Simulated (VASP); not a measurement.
TaO2:

```
Ta O
1.0
     5.00715    0.00000    0.00000
     0.00000    5.00715    0.00000
     0.00000    0.00000    2.87610
Ta O
2 4
Direct
  0.50000 0.50000 0.00000
  0.00000 0.00000 0.50000
  0.78528 0.78528 0.00000
  0.21472 0.21472 0.00000
  0.28528 0.71472 0.50000
  0.71472 0.28528 0.50000
```

The cell comes from a database or a generator and needn't be the stable form of this composition.

| Quantity | Value |
| --- | --- |
| Program | VASP 6.6.1 |
| Task | single point |
| Functional | PBE |
| Potentials or basis | VASP PAW PBE potentials, release 64 (Ta, O) |
| Cutoff | 900 eV |
| k mesh | 5 × 5 × 8 |
| Occupations | gaussian, width 0.02 eV |
| Spin | no spin polarisation |

On this cell: pressure -1.4 GPa; largest force 0.166 eV/Å; band gap on the k mesh none (metal or under the smearing width).

The same run follows on a disturbed copy (grid = ENCUT=900 k=5x5x8 ISMEAR=0 SIGMA=0.02 PREC=Accurate EDIFF=1e-08 LREAL=False ADDGRID=False LASPH=True; atoms moved at random, drawn with an rms of 0.1 Å):

```xyz
6
Lattice="5.0071 0.0000 0.0000 0.0000 5.0071 0.0000 0.0000 0.0000 2.8761" Properties=species:S:1:pos:R:3 pbc="T T T"
Ta    2.5091    2.5041    0.0876
Ta   -0.0299    0.0863    1.4158
O     3.9552    3.9509    0.0065
O     1.1177    1.0751    0.1046
O     1.3649    3.6496    1.3445
O     3.5528    1.3463    1.4284
```

Problem. What changes?

Solution. The energy (extrapolated to zero smearing) moves by +72.6 meV/atom; pressure 1.0 GPa; largest force 2.640 eV/Å; band gap on the k mesh none (metal or under the smearing width).

Forces on the atoms (eV/Å):
```
Ta  -0.624  1.495 -0.856
Ta   0.930 -2.224  1.076
O   -0.233 -0.216 -0.009
O   -0.209  0.425 -1.185
O    1.258 -1.232  0.718
O   -1.122  1.751  0.255
```

Stress tensor (GPa, compression positive):
```
 3.36 -2.64 -2.20
-2.64  1.93 -1.68
-2.20 -1.68 -2.25
```

Timing: of two timed runs behind this (PBE single point; inputs of 6 atoms), the shorter took 55 s of wall time and the longer 3.1 min, on one MPI rank of Intel Xeon 6975P-C (Granite Rapids). Launch command: `mpirun -np 1 vasp_std > vasp.out`. The hosts were shared with other jobs.
